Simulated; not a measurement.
A series in volume per atom on LiHg

Results calculated with an electronic-structure code, not measured. Periodic Kohn-Sham DFT of a crystal at fixed atoms; pressure and stress are positive in compression; the energy is the free energy less that of spherical unpolarised free atoms; site moments are those in the method's own spheres, positive along +z.

Cell of the first row (space group Pm-3m, No. 221):
```
cell vectors (Å)
   3.2199     0.0000     0.0000
   0.0000     3.2199     0.0000
   0.0000     0.0000     3.2199
atoms (fractions of the cell vectors)
Li  0.00000  0.00000  0.00000
Hg  0.50000  0.50000  0.50000
```

Settings of every row: method all-electron PAW; functional PBEsol; relativity scalar; k mesh 12x12x12; filling fermi-dirac; smearing width 0.05 eV; nucleus gaussian.

Atom start moment: 0 on all atoms.

Limits: no spin-orbit coupling on heavy atoms.

```
row  volume per atom (Å³)  pressure (GPa)
  1                16.692           1.522
  2                17.047           0.563
  3                17.402          -0.281
  4                17.579          -0.665
  5                17.757          -1.025
  6                17.935          -1.362
  7                18.112               ?
  8                18.467           -2.25
  9                18.822          -2.734
```

Question: what pressure should row 7 give?

Worked fit of pressure. Take u = (V_r/V)^(2/3) − 1 with V_r = 17.668 Å³ an atom, which is twice the finite (Eulerian) strain; such expansions in the strain, on which the Birch-Murnaghan equation of state is built, carry the rest volume and the bulk modulus. The shown rows have u = 0.03861, 0.02414, 0.01016, 0.00337, -0.00334, -0.00995, -0.02906, -0.0413. Least squares give pressure = −0.8483 + 53.802 × u + 196.12 × u² GPa; a straight line predicts inner rows, each left out in turn, worse (root mean square 0.1 against 0.0027 GPa). The rows lie off it by 0.001, -0.002, 0.000, 0.000, 0.001, 0.002, -0.004, 0.002. The pressure vanishes at u = 0.0150, or V = 17.28 Å³ an atom, and there the bulk modulus at fixed shape and fractions is B = −V dP/dV = (2/3)(1 + u) dP/du = 40.4 GPa. The withheld row has u = -0.01641, so the fit gives −0.8483 + 53.802 × (-0.01641) + 196.12 × (-0.01641)² = -1.678 GPa.

The calculation gave -1.679 GPa. The fit lies 0.001 GPa (0.023 % of the column's range) above it, one unit of the last digit.

Run times: 9 timed runs behind this (inputs of 2 atoms) took 3.2 to 6.2 s of wall time each (median 3.9 s), on one thread of Intel Xeon 6975P-C (Granite Rapids). Launch command: `dft run input.yaml --threads 1 --pin off --max-ram 3072MiB --backend cpu --events-out ev --progress --plain --runs-dir out`. The hosts were shared, and the program was a development build.
